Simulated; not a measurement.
## ¹¹⁹Sn Mössbauer parameters in Tl2Sn2S5

Cell: a Materials Project structure (computed, not necessarily an observed phase).

Space group C2/c (No. 15); a = 11.2465, b = 7.8015, c = 11.5812 Å, β = 108.55°.

```
site  Wyckoff  site symmetry       x       y       z
  Tl       8f              1  0.7197  0.1777  0.8180
  Sn       8f              1  0.4060  0.6559  0.5582
  S9       4e              2  0.5000  0.1810  0.2500
 S11       8f              1  0.5124  0.3620  0.6145
 S15       8f              1  0.3030  0.9476  0.4611
```

One atom of each set is listed; the run and its k-mesh use a cell of 18 atoms with edges of 6.84, 6.84, 11.58 Å.

The numbers come from a DFT calculation (PBE, plane waves and PAW, scalar-relativistic, 420 eV cutoff, Γ-centred 5×5×3 k-points, Fermi–Dirac smearing 0.02 eV).

Isomer shifts (against SnO₂) follow from the electron density at the nucleus, δ = α(ρ − ρ₀), with α = 0.099 mm s⁻¹ a₀³ and ρ₀ = 183191.44 a₀⁻³ from a line fitted to 8 measured compounds at this level of theory (rms miss 0.12 mm/s). ΔE_Q = ½eQV_zz(1 + η²/3)^½ with Q = -0.132 b for the 23.9 keV state.

(1) Where do the absorption lines lie?

Results:

(1) Sn (4 atoms a cell): δ = 1.24, |ΔE_Q| = 0.50 mm/s, a doublet at 0.99 and 1.49 mm/s.

Without spin–orbit coupling (the program notes it for Sn) the gradients can shift by some per cent, and by up to a factor of two, as the program warns.

The run took 78 s of wall time (77 s of CPU time) and 1.3 GiB at its peak, on 1 thread of Intel Xeon Platinum 8375C CPU @ 2.90GHz (Ice Lake) (x86_64; 48 cores open to the job, memory cap 2.5 GiB, no GPU), a shared host with a load of 0.6 a core.
